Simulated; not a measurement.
How much do the gradients of Au depend on the method?

Cell: an entry of the Crystallography Open Database (COD), whose atoms a relaxation with PBE at fixed cell left in place.

```cif
data_structure
_symmetry_space_group_name_H-M 'P 1'
_symmetry_Int_Tables_number 1
_cell_length_a 2.9000
_cell_length_b 2.9000
_cell_length_c 4.8800
_cell_angle_alpha 90.000
_cell_angle_beta 90.000
_cell_angle_gamma 120.000
_cell_volume 35.54
loop_
_atom_site_label
_atom_site_type_symbol
_atom_site_fract_x
_atom_site_fract_y
_atom_site_fract_z
_atom_site_occupancy
Au1 Au 0.33333 0.66667 0.75000 1
Au2 Au 0.66667 0.33333 0.25000 1
```

Atoms are numbered from 1 in the order listed; like atoms form one site, named after its first atom.

First run. Level of theory: DFT, PBE, plane waves and PAW, scalar-relativistic, 420 eV cutoff, Γ-centred 18×18×10 k-points, Fermi–Dirac smearing 0.05 eV.

| site | atom | V_zz (10²¹ V/m²) | η |
| --- | --- | --- | --- |
| Au | 1 | 1.14 | 0.00 |

Second run. The same atoms and settings, except that the functional is LDA.

Question: What does the second run give?

Answer: 

| site | atom | V_zz | η | change of V_zz |
| --- | --- | --- | --- | --- |
| Au | 1 | 1.02 | 0.00 | -0.12 |

The largest change of V_zz is on Au, from 1.14 to 1.02.

With no gap above 0.1 eV, as in a metal, the gradients can converge slowly in k. Spin–orbit coupling is left out, which by the program's warning shifts gradients at and beside heavy atoms such as Au by some per cent, and by up to a factor of two.
For the second run: At this cell the LDA pressure is -11 GPa, so with LDA the cell would shrink if it were relaxed.

Run times: two timed runs behind this (inputs of 2 atoms) needed 12 s of wall time each, on one thread of Arm Neoverse V1. Launch command: `dft run input.yaml --threads 1 --pin off --max-ram 3072MiB --backend cpu --events-out ev --progress --plain --runs-dir out`. The hosts were shared, and the program was a development build.
